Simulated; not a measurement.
# CsCl: a tetragonal deformation path

One table from this session's results is given with a row withheld; the runs are named, their logs left out.

Method: DFT LDA, scalar-relativistic, plane waves, PAW.

### The structure to begin with

Symmetry: Fm-3m, No. 225, cubic system. Conventional cell: a = 7.020 Å, b = 7.020 Å, c = 7.020 Å, α = 90.00°, β = 90.00°, γ = 90.00°. Around Cs (site symmetry m-3m) lie 6 Cl at 3.51 Å. Cl (site symmetry m-3m) has 6 Cs at 3.51 Å in its first shell of neighbours.

Coordinates:

```xyz
2
Lattice="0.0000 3.5100 3.5100 3.5100 0.0000 3.5100 3.5100 3.5100 0.0000" Properties=species:S:1:pos:R:3 pbc="T T T"
Cs    0.0000    0.0000    0.0000
Cl    3.5100    3.5100    3.5100
```

The cell is taken as given, not relaxed at this level.

The first run:

The input, input.yaml:

```yaml
crystal:
  lattice:
    - [0.0, 3.51, 3.51]
    - [3.51, 0.0, 3.51]
    - [3.51, 3.51, 0.0]
  atoms:
    - { symbol: Cs, position: [0.0, 0.0, 0.0] }
    - { symbol: Cl, position: [0.5, 0.5, 0.5] }
basis:
  ecutwfc: 420
kpoints:
  mp_grid: { grid: [6, 6, 6] }
hamiltonian:
  xc: lda
scf:
  occupations: { method: gaussian, width: 0.05 }
output:
  forces: true
  stress: true
  eigenvalues: true
  write_density: true
  write_potential: true
  elf: true
  volumetric_format: npy
```

Started as:

```
dft run input.yaml --threads 1 --pin off --max-ram 2560MiB --backend cpu --events-out ev --progress --plain --runs-dir out
```

Steps of the session up to this table: The undisturbed cell; At ρ = 0.707; At ρ = 1.414; ρ = 0.850; At ρ = 1.200; Point ρ = 0.780; ρ = 1.300; Point ρ = 0.920; ρ = 1.100; ρ = 0.650; Point ρ = 1.500; Point ρ = 0.960; ρ = 1.050.

One table of the session follows, with a row left open; its other results are not shown here.

It belongs to the step «The scan collected». The scan, with free energies counted from the undisturbed cell:

| ρ | ΔE (meV/atom) | pressure (GPa) | gap on the mesh (eV) |
| --- | --- | --- | --- |
| 0.650 | 909.6 | 10.6 | 1.24 |
| 0.707 | 470.7 | 5.4 | 2.38 |
| 0.780 | 185.2 | 1.5 | 3.35 |
| 0.850 | 63.2 | -0.5 | 3.93 |
| 0.920 | 13.7 | -1.4 | 4.28 |
| 0.960 | 3.0 | -1.7 | 4.40 |
| 1.000 | 0.0 | -1.7 | 4.47 |
| 1.050 | ? | ? | ? |
| 1.100 | 12.9 | -1.4 | 4.34 |
| 1.200 | 43.8 | -0.5 | 4.16 |
| 1.300 | 88.9 | 0.6 | 3.93 |
| 1.414 | 159.3 | 2.3 | 3.65 |
| 1.500 | 227.7 | 3.7 | 3.42 |

Estimate the missing values for ρ = 1.050.

Worked estimate for «ΔE (meV/atom)». A straight line through the neighbours (1.000, 0.0) and (1.100, 12.9) gives 0.0 + (12.9 − 0.0) × (1.050 − 1.000) / (1.100 − 1.000) = 6.5; a parabola fitted to 4 rows on both sides gives 4.1.

**Answer.** ΔE (meV/atom): 3.6; pressure (GPa): -1.6; gap on the mesh (eV): 4.42. In «ΔE (meV/atom)» the line misses by +2.9 and the parabola by +0.5.

Cost: 13 of the runs behind this (LDA single point; inputs of 2 atoms) took 2.7 to 4.6 s of wall time each (median 3.4 s), on one thread of Arm Neoverse N1. The hosts were shared with other jobs. The program was a development build.
